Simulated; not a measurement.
Crystal: MgCN2.

```xyz
4
Lattice="1.6300 0.9411 4.7157 -1.6300 0.9411 4.7157 0.0000 -1.8822 4.7157" Properties=species:S:1:pos:R:3 pbc="T T T"
Mg    0.0000    0.0000    0.0000
N     0.0000    0.0000    8.2986
N     0.0000    0.0000    5.8484
C     0.0000    0.0000    7.0735
```

The cell comes from a database or a generator and needn't be the stable form of this composition.

- Program: an electronic-structure code
- Task: single point
- Functional: PBE
- Potentials or basis: all-electron LAPW, scalar-relativistic
- Cutoff: 749 eV (chosen from the basis error)
- Basis error allowed: 0.001 eV/atom
- k mesh: 10 × 10 × 10
- Occupations: fermi-dirac, width 0.05 eV
- Spin: no spin polarisation

On this cell: pressure 3.7 GPa; largest force 0.328 eV/Å; band gap on the k mesh 3.76 eV, indirect (least direct gap 4.72 eV).

The same run follows on a disturbed copy (atoms moved at random, drawn with an rms of 0.05 Å):

```
Mg N C
1.0
     1.63004    0.94111    4.71568
    -1.63004    0.94111    4.71568
     0.00000   -1.88221    4.71568
Mg N C
1 2 1
Direct
  0.99643 0.99622 0.01130
  0.59794 0.58427 0.56699
  0.40466 0.41903 0.41566
  0.49292 0.50479 0.50082
```

Task: What does the disturbed cell give?

Result: The energy moves by +26.0 meV/atom; pressure 9.0 GPa; largest force 3.998 eV/Å; band gap on the k mesh 3.73 eV, indirect (least direct gap 4.66 eV).

Forces on the atoms (eV/Å):
```
Mg  -0.048  0.210 -0.043
N   -0.050 -0.175  3.994
N   -0.043 -0.196 -1.247
C    0.141  0.161 -2.704
```

Stress tensor (GPa, compression positive):
```
 2.00  0.00  1.32
 0.00  1.74  1.44
 1.32  1.44 23.14
```

A k mesh can miss the band edges.

Time and hardware: of two timed runs behind this (PBE single point; inputs of 4 atoms), the shorter needed 18 s of wall time and the longer 3.3 min, on 2 threads of AMD EPYC 9R45 (Zen 5). Launch command: `dft run input.yaml --threads 2 --pin off --max-ram 5120MiB --backend cpu --events-out ev --progress --plain --runs-dir out`. The hosts were shared, so the times are rough. The program was a development build.
